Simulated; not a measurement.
Crystal: LuSb.

```
Lu Sb
1.0
     0.00000    3.03933    3.03933
     3.03933    0.00000    3.03933
     3.03933    3.03933    0.00000
Lu Sb
1 1
Direct
  0.00000 0.00000 0.00000
  0.50000 0.50000 0.50000
```

The cell is a database's computed one.

Base run:

- Program: an electronic-structure code
- Functional: PBEsol
- Potentials or basis: all-electron LAPW, scalar-relativistic
- Cutoff: 221 eV
- Density cutoff: 882 eV
- Basis error allowed: 0.001 eV/atom
- k mesh: 8 × 8 × 8
- Occupations: fermi-dirac, width 0.05 eV
- Spin: no spin polarisation

Its results: pressure -2.5 GPa.

Q: After a change of settings the same cell gave: pressure 3.7 GPa. Which change was it?
A. functional from PBEsol to BLYP
B. potentials or basis from all-electron LAPW, scalar-relativistic to all-electron PAW datasets made for the crystal; k mesh from 8 × 8 × 8 to 6 × 6 × 6
C. functional from PBEsol to LDA
D. potentials or basis from all-electron LAPW, scalar-relativistic to all-electron LAPW, non-relativistic

A: A.

BLYP binds less tightly than PBEsol, so the same cell stands under more pressure.

Not every run made on this cell is shown here.

Run times: 11 timed runs behind this (inputs of 2 atoms) took 2.7 to 26 s of wall time each (median 13 s), on 1 to 2 threads of various AMD EPYC, Arm Neoverse and Intel Xeon processors. The hosts were shared with other jobs. The program was a development build.
